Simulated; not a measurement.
**AgBiS2: a single-point run**

Wanted: a converged single-point run for AgBiS2, and a check of what comes out. The structure is shown as the input types it.

Program: an electronic-structure code. Level of theory: Kohn-Sham DFT, with the functional, basis and potentials that each input names. These are calculated values, not measurements.

## 1. The structure to begin with

Symmetry: R-3m, No. 166, trigonal system. Conventional cell: a = 4.050 Å, b = 4.050 Å, c = 19.109 Å, α = 90.00°, β = 90.00°, γ = 120.00°. Around Ag (site symmetry -3m) lie 6 S at 2.80 Å. Bi (site symmetry -3m) has 6 S at 2.86 Å as nearest neighbours. Around S (site symmetry 3m) lie 3 Ag at 2.80 Å and 3 Bi at 2.86 Å.

As a file:

```
CELL_PARAMETERS angstrom
2.02487 1.16906 6.36969
-2.02487 1.16906 6.36969
0.00000 -2.33812 6.36969
ATOMIC_POSITIONS crystal
Ag 0.50000 0.50000 0.50000
Bi 0.00000 0.00000 0.00000
S 0.24741 0.24741 0.24741
S 0.75259 0.75259 0.75259
```

## 2. Running it

The input, input.yaml:

```yaml
crystal:
  lattice:
    - [2.024872202, 1.1690605109, 6.3696899791]
    - [-2.024872202, 1.1690605109, 6.3696899791]
    - [0.0, -2.3381210218, 6.3696899791]
  atoms:
    - { symbol: Ag, position: [0.5, 0.5, 0.5] }
    - { symbol: Bi, position: [0.0, 0.0, 0.0] }
    - { symbol: S, position: [0.247407, 0.247407, 0.247407] }
    - { symbol: S, position: [0.752593, 0.752593, 0.752593] }
kpoints:
  mp_grid: { grid: [8, 8, 8] }
  band_path:
    path:
      - [0.0, 0.0, 0.0]
      - [0.5, 0.5, 0.5]
      - [0.8108766232, 0.1891233768, 0.5]
      - [0.5, -0.1891233768, 0.1891233768]
      - [0.5, 0.0, 0.0]
      - [0.0, 0.0, 0.0]
      - [0.3445616884, -0.3445616884, 0.0]
      - [0.6554383116, 0.0, 0.3445616884]
      - [0.5, 0.0, 0.5]
    npoints: 14
scf:
  occupations: { method: fermi_dirac, width: 0.03 }
  max_iter: 50
hamiltonian:
  xc: scan0x
  pseudopotentials: { kind: all_electron, lapw: { basis_error: 0.0005 } }
output:
  forces: true
  stress: true
  eigenvalues: true
  populations: true
```

Run with:

```console
$ dft run input.yaml --threads 1 --pin off --max-ram 4096MiB --backend cpu --events-out ev --progress --plain --runs-dir out
```

**Question.** How will this run end, and is anything wrong with its input?

The run ended at the input check. Its message: «line 29 column 7: hamiltonian.xc: unknown variant `scan0x`, expected one of `lda`, `lda-pw`, `pw92`, `pbe`, `pbesol`, `rpbe`, `revpbe`, `blyp`, ...»

In the input, hamiltonian.xc is scan0x. The method's name matches nothing in the program's list.

Remedy: set hamiltonian.xc to pbesol. Any name on the list would pass the check; a listed functional of a like name need not be the same functional.
